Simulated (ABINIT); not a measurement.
The system is Se.

```xyz
3
Lattice="4.3662 0.0000 0.0000 -2.1831 3.7812 0.0000 0.0000 0.0000 4.9536" Properties=species:S:1:pos:R:3 pbc="T T T"
Se    1.6910    2.9289    0.0000
Se   -0.4921    0.8523    3.3024
Se    0.9841    0.0000    1.6512
```

```yaml
Program: ABINIT 10.8.3 (patched build)
Task: relaxation of cell and atoms
Functional: LDA
Potentials_or_basis: JTH PAW LDA v2.0
Cutoff: 408 eV
k_mesh: 5 × 5 × 4
Occupations: fermi-dirac, width 0.05 eV
Spin: no spin polarisation
```

At the start: pressure -1.2 GPa; volume 27.26 Å³/atom.

Question: Where does the relaxation end?

Answer: Over 15 steps the energy falls by 53.5 meV/atom and the volume is 22.96 Å³/atom (-15.8 %); space group P3_121 (No. 152, to 0.05 Å).

Step by step:
| step | energy change (eV) | largest force (eV/Å) | pressure (GPa) | volume (Å³) |
| --- | --- | --- | --- | --- |
| 1 | 0.0000 | 0.2442 | -1.24 | 81.78 |
| 2 | -0.0049 | 0.2422 | -1.21 | 81.47 |
| 3 | 0.0965 | 0.3775 | 11.40 | 59.94 |
| 4 | -0.1021 | 0.1571 | -0.40 | 74.66 |
| 5 | -0.1283 | 0.1434 | 0.46 | 71.67 |
| 6 | -0.1390 | 0.1012 | 1.73 | 68.35 |
| 7 | -0.1435 | 0.0624 | 1.23 | 68.80 |
| 8 | -0.1530 | 0.0890 | -0.10 | 69.30 |
| 9 | -0.1544 | 0.1161 | -0.28 | 69.16 |
| 10 | -0.1561 | 0.1276 | -0.38 | 68.94 |
| 11 | -0.1581 | 0.1113 | -0.38 | 68.78 |
| 12 | -0.1599 | 0.0598 | -0.24 | 68.76 |
| 13 | -0.1605 | 0.0108 | -0.06 | 68.85 |
| 14 | -0.1606 | 0.0003 | 0.00 | 68.88 |
| 15 | -0.1606 | 0.0000 | 0.00 | 68.89 |

Final structure:
```cif
data_structure
_symmetry_space_group_name_H-M 'P 1'
_symmetry_Int_Tables_number 1
_cell_length_a 3.9405
_cell_length_b 3.9405
_cell_length_c 5.1228
_cell_angle_alpha 90.000
_cell_angle_beta 90.000
_cell_angle_gamma 120.000
_cell_volume 68.89
loop_
_atom_site_label
_atom_site_type_symbol
_atom_site_fract_x
_atom_site_fract_y
_atom_site_fract_z
_atom_site_occupancy
Se1 Se 0.74378 0.74378 0.00000 1
Se2 Se 0.00000 0.25622 0.66667 1
Se3 Se 0.25622 0.00000 0.33333 1
```

Caveat: the volume moved by over 15 %; the volume moved by -16 % from the deposited cell, more than functionals usually miss.

The LDA cell relaxation behind this (3 atoms in its input) needed 2.7 min of wall time on one thread of Intel Xeon Platinum 8259CL (Skylake/Cascade Lake). The command was `abinit run.abi > log 2>&1`. The host was shared, so the time is rough.
